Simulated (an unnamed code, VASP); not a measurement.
## PbF2 (Fluorocronite) in VASP and in the unnamed code

```xyz
3
Lattice="0.0000 2.9637 2.9637 2.9637 0.0000 2.9637 2.9637 2.9637 0.0000" Properties=species:S:1:pos:R:3 pbc="T T T"
Pb    0.0000    0.0000    0.0000
F     1.4818    1.4818    1.4818
F     4.4455    4.4455    4.4455
```

Alike in both runs: task relaxation of cell and atoms; functional PBEsol; k mesh 5 × 5 × 5; no spin polarisation.

```csv
,VASP,unnamed code
version,VASP 6.6.1,unnamed code
potentials or method,"VASP PAW PBE potentials, release 64 (Pb_d, F)","plane waves, PAW"
plane-wave cutoff (eV),600,463
occupations,"gaussian, width 0.01 eV",fixed
valence electrons in the cell,28,28
```

|  | VASP | unnamed code | unnamed code less VASP |
| --- | --- | --- | --- |
| relaxed volume (Å³/atom) | 17.00 | 17.11 | +0.109 |
| relaxed cell length with the largest relative difference (Å) | 4.163 | 4.172 | +0.0089 |
| energy change over the relaxation (meV/atom) | -1 | -1 | +0.4 |

Caveats: the PAW data sets were made with another functional, which shifts forces and pressure a little (VASP). A k mesh can miss the band edges.

Run times:

|  | VASP | unnamed code |
| --- | --- | --- |
| wall time | not given | 2.5 s |
| run on | 1 core | 1 thread |
| processor | Intel Xeon 6975P-C (Granite Rapids) | Intel Xeon Platinum 8488C (Sapphire Rapids) |
| launch command | `mpirun -np 1 vasp_std > vasp.out` | not recorded |

Each run was timed once on a shared host, so it is rough. The unnamed code's time covers its whole relaxation, of 4 steps. The unnamed code was a development build. These times show the scale of the cost.
